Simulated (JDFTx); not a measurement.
**LuN in JDFTx: convergence with k mesh**

Input of the first run (k mesh 2 × 2 × 2); the others differ in this setting and in those tied to it:

File LuN.in:

```
include LuN.lattice
coords-type Lattice
include LuN.ionpos

ion-species pseudo/Lu.upf
ion-species pseudo/N.upf
elec-cutoff 50 400
elec-ex-corr gga-x-rpbe gga-c-pbe
kpoint-folding 2 2 2
elec-smearing Fermi 0.0018374661
elec-n-bands 22
electronic-SCF nIterations 100 energyDiffThreshold 1e-09
electronic-minimize nIterations 30 energyDiffThreshold 1e-7
converge-empty-states yes
forces-output-coords Cartesian

dump-name run.$VAR
dump End Ecomponents EigStats BandEigs Kpoints Forces Stress
```

Contents of LuN.lattice:

```
lattice \
    0.0000000000     4.5032173550     4.5032173550 \
    4.5032173550     0.0000000000     4.5032173550 \
    4.5032173550     4.5032173550     0.0000000000
```

Contents of LuN.ionpos:

```
ion Lu     0.0000000000     0.0000000000     0.0000000000 1
ion N      0.5000000000     0.5000000000     0.5000000000 1
```

Potentials or basis: PseudoDojo-SR-PBE-0.5-standard with smoothed tails.

Launch:

```bash
$ jdftx -c 1 -i LuN.in -o LuN.out
```

Hardware: 1 thread of Arm Neoverse V1, with other jobs on the host.

| k mesh | energy less the tightest run, at zero smearing (meV/atom) | pressure (GPa) | SCF cycles | CPU time (s) | peak memory (GiB) |
| --- | --- | --- | --- | --- | --- |
| 2 × 2 × 2 | 624.32 | 4.28 | 16 | 26 | 0.11 |
| 3 × 3 × 3 | 123.83 | 6.42 | 12 | 28 | 0.11 |
| 4 × 4 × 4 | 33.96 | 3.64 | 13 | 51 | 0.11 |
| 5 × 5 × 5 | 13.69 | 3.96 | 13 | 63 | 0.12 |
| 6 × 6 × 6 | 5.13 | 3.54 | 13 | 94 | 0.12 |
| 8 × 8 × 8 | 1.08 | 3.51 | 13 | 170 | 0.14 |
| 10 × 10 × 10 | 0.22 | 3.51 | 13 | 270 | 0.19 |
| 12 × 12 × 12 | 0.00 | 3.51 | 13 | 400 | 0.26 |

Against the tightest run, the energy stays within 1 meV/atom from 10 × 10 × 10 on; the pressure stays within 0.1 GPa from 6 × 6 × 6 on. Meshes of other sizes hit other points, so gaps and Fermi surfaces needn't settle smoothly. The tightest run that finished is the yardstick and may itself not be fully converged.

Caveat, for the tightest run too: the potentials were made for another functional, which shifts forces and pressure. The run has no spin-orbit coupling, so splittings on Lu are missing.
